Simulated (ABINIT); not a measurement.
# FeO2 (R-3m) in ABINIT: reference runs

Aim: a first look at FeO2 with PBE, on the cell as given.

Everything below comes from runs of ABINIT 10.8.3 (patched build). Logs are shortened: lines on timing, memory, paths and dates and some standing lists are left out, and cuts for length are marked. The log counts tension as positive stress, the text compression.

### Step 1. The crystal as given

Symmetry: R-3m, No. 166, trigonal system. The conventional cell has a = 2.992 Å, b = 2.992 Å, c = 14.763 Å, α = 90.00°, β = 90.00°, γ = 120.00°. Fe (site symmetry -3m) is surrounded by 6 O at 1.98 Å. Around O (site symmetry 3m) lie 3 Fe at 1.98 Å.

The cell comes from a database or a generator and needn't be the stable form of this composition.

### Step 2. Single point, PBE, collinear spin, ferromagnetic start

Contents of run.abi:

```
# Pseudopotentials
pp_dirpath "./"
pseudos "Fe.GGA_PBE-JTH.xml, O.GGA_PBE-JTH.xml"

# Structure
acell 3*1.0 Angstrom
rprim
     1.4958539147     0.8636316603     4.9211385085
    -1.4958539147     0.8636316603     4.9211385085
     0.0000000000    -1.7272633207     4.9211385085
ntypat 2
znucl 26 8
natom 3
typat 1 2 2
xred
     0.5000000000     0.5000000000     0.5000000000
     0.2320840000     0.2320840000     0.2320840000
     0.7679160000     0.7679160000     0.7679160000

# Plane-wave basis
ecut 707.496042 eV
pawecutdg 48.0
pawxcdev 0

# k points
kptopt 1
ngkpt 10 10 10
nshiftk 1
shiftk 0.0 0.0 0.0

# Exchange and correlation
ixc 11

# Bands and occupations
nband 19
occopt 3
tsmear 0.05 eV

# Spin
nsppol 2
spinat
     0.0000000000     0.0000000000     3.0000000000
     0.0000000000     0.0000000000     0.0000000000
     0.0000000000     0.0000000000     0.0000000000

# SCF cycle
nstep 100
tolvrs 1.0e-9

# Output
iomode 3
prtwf 0
prtden 0
prteig 0
prtebands 0
```

Potentials or basis: JTH PAW PBE v2.0.

Command:

```bash
abinit run.abi > log 2>&1
```

run.abo:

```text
.Version 10.8.3 of ABINIT
 Symmetries : space group R-3 m (#166); Bravais hR (rhombohedral)
================================================================================
 Values of the parameters that define the memory need of the present run
     intxc =       0    ionmov =       0      iscf =      17    lmnmax =      18
     lnmax =       6     mgfft =      48  mpssoang =       3    mqgrid =    3001
     natom =       3  nloc_mem =       2    nspden =       2   nspinor =       1
    nsppol =       2      nsym =      12    n1xccc =       1    ntypat =       2
    occopt =       3   xclevel =       2
       mpw =        1659          nfft =      110592          nkpt =         116
 PAW method is used; the additional fine FFT grid is defined by:
   mgfftf=        64    nfftf =    262144
================================================================================
================================================================================

--------------------------------------------------------------------------------
------------- Echo of variables that govern the present computation ------------
--------------------------------------------------------------------------------
 -outvars: echo values of preprocessed input variables --------
            acell      1.8897261259E+00  1.8897261259E+00  1.8897261259E+00 Bohr
              amu      5.58470000E+01  1.59994000E+01
             ecut      2.60000000E+01 Hartree
                       outvar_i_n : Printing only first  50 k-points.
              ixc          11
                       outvar_i_n : Printing only first  50 k-points.
         kptrlatt       10    0    0      0   10    0      0    0   10
          kptrlen      5.65350845E+01
            natom           3
            nband          19
            ngfft          48      48      48
          ngfftdg          64      64      64
             nkpt         116
           nspden           2
           nsppol           2
            nstep         100
             nsym          12
           ntypat           2
                       prtocc : prtvol=0, do not print more k-points.
                       1.000000  1.000000  1.000000  1.000000  1.000000  1.000000
                       1.000000  1.000000  1.000000  1.000000  1.000000  1.000000
                       1.000000  1.000000  0.000000  0.000000  0.000000  0.000000
                       0.000000
                       1.000000  1.000000  1.000000  1.000000  1.000000  1.000000
                       1.000000  1.000000  1.000000  1.000000  1.000000  1.000000
                       1.000000  1.000000  0.000000  0.000000  0.000000  0.000000
                       0.000000
                       1.000000  1.000000  1.000000  1.000000  1.000000  1.000000
                       1.000000  1.000000  1.000000  1.000000  1.000000  1.000000
                       1.000000  1.000000  0.000000  0.000000  0.000000  0.000000
                       0.000000
                       1.000000  1.000000  1.000000  1.000000  1.000000  1.000000
                       1.000000  1.000000  1.000000  1.000000  1.000000  1.000000
                       1.000000  1.000000  0.000000  0.000000  0.000000  0.000000
                       0.000000
                       1.000000  1.000000  1.000000  1.000000  1.000000  1.000000
[... 168 lines left out ...]
                       1.000000  1.000000  1.000000  1.000000  1.000000  1.000000
                       1.000000  1.000000  0.000000  0.000000  0.000000  0.000000
                       0.000000
                       1.000000  1.000000  1.000000  1.000000  1.000000  1.000000
                       1.000000  1.000000  1.000000  1.000000  1.000000  1.000000
                       1.000000  1.000000  0.000000  0.000000  0.000000  0.000000
                       0.000000
                       1.000000  1.000000  1.000000  1.000000  1.000000  1.000000
                       1.000000  1.000000  1.000000  1.000000  1.000000  1.000000
                       1.000000  1.000000  0.000000  0.000000  0.000000  0.000000
                       0.000000
                       1.000000  1.000000  1.000000  1.000000  1.000000  1.000000
                       1.000000  1.000000  1.000000  1.000000  1.000000  1.000000
                       1.000000  1.000000  0.000000  0.000000  0.000000  0.000000
                       0.000000
                       prtocc : prtvol=0, do not print more k-points.
           occopt           3
        pawecutdg      4.80000000E+01 Hartree
         pawxcdev           0
           prtden           0
        prtebands           0
           prteig           0
            prtwf           0
            rprim      1.4958539147E+00  8.6363166030E-01  4.9211385085E+00
                      -1.4958539147E+00  8.6363166030E-01  4.9211385085E+00
                       0.0000000000E+00 -1.7272633207E+00  4.9211385085E+00
          spgroup         166
           spinat      0.0000000000E+00  0.0000000000E+00  3.0000000000E+00
                       0.0000000000E+00  0.0000000000E+00  0.0000000000E+00
[... 153 lines left out ...]
    2  O   1.41465     2.240541     2.209413      4.449954     0.031128
    3  O   1.41465     2.240541     2.209413      4.449954     0.031128
 ------------------------------------------------------------------------------------------------------------
  Sum:                12.540468    10.590845     23.131314     1.949623
 Total magnetization (from the atomic spheres):                1.949623
 Total magnetization (exact up - dn):                          2.000004

================================================================================

 ----iterations are completed or convergence reached----

 Mean square residual over all n,k,spin=   20.030E-09; max=  27.137E-06
 reduced coordinates (array xred) for    3 atoms
       0.500000000000      0.500000000000      0.500000000000
       0.232084000000      0.232084000000      0.232084000000
       0.767916000000      0.767916000000      0.767916000000
 rms dE/dt=  1.8867E-01; max dE/dt=  2.3107E-01; dE/dt below (all hartree)
    1       0.000000000000      0.000000000000      0.000000000000
    2       0.231074666883      0.231074666883      0.231074666883
    3      -0.231074666883     -0.231074666883     -0.231074666883

 cartesian coordinates (angstrom) at end:
    1      0.00000000000000    -0.00000000005000     7.38170776275000
    2      0.00000000000000    -0.00000000002321     3.42635252882014
    3     -0.00000000000000    -0.00000000007679    11.33706299667986

 cartesian forces (hartree/bohr) at end:
    1     -0.00000000000000    -0.00000000000000    -0.00000000000000
    2      0.00000000000000     0.00000000000000    -0.02484779638640
    3     -0.00000000000000    -0.00000000000000     0.02484779638640
 frms,max,avg= 1.1713364E-02 2.4847796E-02   0.000E+00  0.000E+00  0.000E+00 h/b

 cartesian forces (eV/Angstrom) at end:
    1     -0.00000000000000    -0.00000000000000    -0.00000000000000
    2      0.00000000000000     0.00000000000000    -1.27772506328599
    3     -0.00000000000000    -0.00000000000000     1.27772506328599
 frms,max,avg= 6.0232537E-01 1.2777251E+00   0.000E+00  0.000E+00  0.000E+00 e/A
 length scales=  1.889726125908  1.889726125908  1.889726125908 bohr
              =  1.000000000000  1.000000000000  1.000000000000 angstroms
 Fermi (or HOMO) energy (hartree) =   0.07608   Average Vxc (hartree)=  -0.35328
 Magnetization (Bohr magneton)=  2.00000676E+00
 Total spin up =  1.50000034E+01   Total spin down =  1.29999966E+01
 Eigenvalues (hartree) for nkpt= 116  k points, SPIN UP:
 kpt#   1, nband= 19, wtk=  0.00100, kpt=  0.0000  0.0000  0.0000 (reduced coord)
  -3.20418   -1.95817   -1.95817   -1.94492   -0.63078   -0.56269   -0.13290   -0.12945
  -0.12945   -0.02165   -0.02165    0.01228    0.01228    0.02158    0.04224    0.13441
   0.13441    0.28931    0.41781
      occupation numbers for kpt#   1
   1.00000    1.00000    1.00000    1.00000    1.00000    1.00000    1.00000    1.00000
   1.00000    1.00000    1.00000    1.00000    1.00000    1.00000    1.00000    0.00000
   0.00000    0.00000    0.00000
 prteigrs : prtvol=0 or 1, do not print more k-points.

 Eigenvalues (hartree) for nkpt= 116  k points, SPIN DOWN:
 kpt#   1, nband= 19, wtk=  0.00100, kpt=  0.0000  0.0000  0.0000 (reduced coord)
  -3.12458   -1.87958   -1.87958   -1.86906   -0.62782   -0.56049   -0.11207   -0.10608
  -0.10608    0.01308    0.01308    0.02691    0.05846    0.05846    0.10686    0.16679
   0.16679    0.29800    0.42836
      occupation numbers for kpt#   1
   1.00000    1.00000    1.00000    1.00000    1.00000    1.00000    1.00000    1.00000
   1.00000    1.00000    1.00000    1.00000    0.99993    0.99993    0.00000    0.00000
   0.00000    0.00000    0.00000
 prteigrs : prtvol=0 or 1, do not print more k-points.

--- !EnergyTerms
iteration_state     : {dtset: 1, }
comment             : Components of total free energy in Hartree
kinetic             :  2.68548975536003E+01
hartree             :  6.01131919490586E+01
xc                  : -9.18675197450215E+00
Ewald energy        : -7.48542905304180E+01
psp_core            :  4.37967372557494E+00
local_psp           : -1.55046886566770E+02
PAW spherical_terms : -8.95619786269812E+00
internal            : -1.56696363706154E+02
'-kT*entropy'       : -1.32864795622468E-03
total_energy        : -1.56697692354110E+02
total_energy_eV     : -4.26396143050160E+03
...

--- !EnergyTermsDC
iteration_state     : {dtset: 1, }
comment             : '"Double-counting" decomposition of free energy'
band_energy         : -2.08870181163451E+01
Ewald energy        : -7.48542905304180E+01
psp_core            :  4.37967372557494E+00
xc_dc               : -5.73607434232059E+01
PAW spherical_terms : -7.97398586781766E+00
internal            : -1.56696364212212E+02
'-kT*entropy'       : -1.32864795622468E-03
total_energy_dc     : -1.56697692860168E+02
total_energy_dc_eV  : -4.26396144427213E+03
...

--- !EnergyTermsWithPAWCore
iteration_state     : {dtset: 1, }
comment             : 'Components of total free energy, including PAW core contributions'
Total energy        : -1.42326495898422E+03
Total energy DC     : -1.42326495949028E+03
Total energy (eV)   : -3.87290125292900E+04
Total energy DC (eV): -3.87290125430605E+04
...

 Cartesian components of stress tensor (hartree/bohr^3)
  sigma(1 1)=  8.20048833E-04  sigma(3 2)=  1.20796198E-13
  sigma(2 2)=  8.20048832E-04  sigma(3 1)=  0.00000000E+00
  sigma(3 3)=  3.57476392E-04  sigma(2 1)=  0.00000000E+00

-Cartesian components of stress tensor (GPa)         [Pressure= -1.9590E+01 GPa]
- sigma(1 1)=  2.41266696E+01  sigma(3 2)=  3.55394684E-09
- sigma(2 2)=  2.41266696E+01  sigma(3 1)=  0.00000000E+00
- sigma(3 3)=  1.05173186E+01  sigma(2 1)=  0.00000000E+00

== END DATASET(S) ==============================================================
================================================================================

 -outvars: echo values of variables after computation  --------
            acell      1.8897261259E+00  1.8897261259E+00  1.8897261259E+00 Bohr
           etotal     -1.5669769286E+02
            fcart     -0.0000000000E+00 -0.0000000000E+00 -0.0000000000E+00
                       8.2679799760E-18  1.9558561493E-17 -2.4847796386E-02
                      -8.2679799760E-18 -1.9558561493E-17  2.4847796386E-02
            rprim      1.4958539147E+00  8.6363166030E-01  4.9211385085E+00
                      -1.4958539147E+00  8.6363166030E-01  4.9211385085E+00
                       0.0000000000E+00 -1.7272633207E+00  4.9211385085E+00
           strten      8.2004883295E-04  8.2004883242E-04  3.5747639242E-04
                       1.2079619782E-13  0.0000000000E+00  0.0000000000E+00
           xangst      3.4464371772E-17 -5.0000176977E-11  7.3817077627E+00
                       1.6668217049E-17 -2.3208428526E-11  3.4263525288E+00
                      -2.7595620690E-16 -7.6791727559E-11  1.1337062997E+01
             xred      5.0000000000E-01  5.0000000000E-01  5.0000000000E-01
                       2.3208400000E-01  2.3208400000E-01  2.3208400000E-01
                       7.6791600000E-01  7.6791600000E-01  7.6791600000E-01
 Calculation completed.
```

Run time: 24 min. Hardware: 1 thread of AMD EPYC 7R43 (Zen 3), shared host; peak memory 0.4 GiB.

What came out:

- Free energy: -4263.9614 eV
- Pressure: -19.6 GPa
- Largest force: 1.278 eV/Å
- Band gap on the k mesh: none (metal or under the smearing width)
- Net moment: 2.00 μB per cell
- Site moments: Fe +1.89; O +0.03 μB
- Valence electrons inside the program's atomic spheres: Fe 14.23; O 4.45

Forces on the atoms (eV/Å):
```
Fe   0.000  0.000  0.000
O    0.000  0.000 -1.278
O    0.000  0.000  1.278
```

Levels at points of the mesh, in eV from the Fermi level:
Spin up:
| k point | band 11 | band 12 | band 13 | band 14 | band 15 | band 16 | band 17 | band 18 | band 19 |
| --- | --- | --- | --- | --- | --- | --- | --- | --- | --- |
| (0.00, 0.00, 0.00) | -2.66 | -1.74 | -1.74 | -1.48 | -0.92 | 1.59 | 1.59 | 5.80 | 9.30 |
| (0.50, 0.00, 0.00) | -3.12 | -2.42 | -2.34 | -2.14 | -1.63 | 0.76 | 1.49 | 11.04 | 11.33 |
| (0.50, 0.50, 0.00) | -3.17 | -2.42 | -2.16 | -2.16 | -1.70 | 0.92 | 1.53 | 10.16 | 11.11 |
| (0.50, 0.50, 0.50) | -2.66 | -2.33 | -1.76 | -1.76 | -0.79 | 1.60 | 1.60 | 7.61 | 7.95 |
Spin down:
| k point | band 9 | band 10 | band 11 | band 12 | band 13 | band 14 | band 15 | band 16 | band 17 | band 18 |
| --- | --- | --- | --- | --- | --- | --- | --- | --- | --- | --- |
| (0.00, 0.00, 0.00) | -4.96 | -1.71 | -1.71 | -1.34 | -0.48 | -0.48 | 0.84 | 2.47 | 2.47 | 6.04 |
| (0.50, 0.00, 0.00) | -4.25 | -3.35 | -3.06 | -2.20 | -0.16 | -0.06 | 0.27 | 1.78 | 2.36 | 11.16 |
| (0.50, 0.50, 0.00) | -4.22 | -3.11 | -3.05 | -2.03 | -0.23 | -0.05 | 0.25 | 1.88 | 2.39 | 10.36 |
| (0.50, 0.50, 0.50) | -4.59 | -2.21 | -1.74 | -1.74 | -0.48 | -0.48 | 0.87 | 2.48 | 2.48 | 7.97 |

Caveat: so large a pressure means that the cell lies far from this level's equilibrium, or that cutoff or potentials fall short; a cell with one magnetic atom can't hold antiferromagnetic order, which such compounds often take; semilocal functionals often make such compounds metallic where correlation or magnetic order opens a gap, which also shifts bond lengths; forces of over 1 eV/Å show positions far from the minimum, so gaps and moduli don't describe the material at rest. With open d or f shells a metallic result of PBE can be an artefact of self-interaction; +U or a hybrid may open a gap.
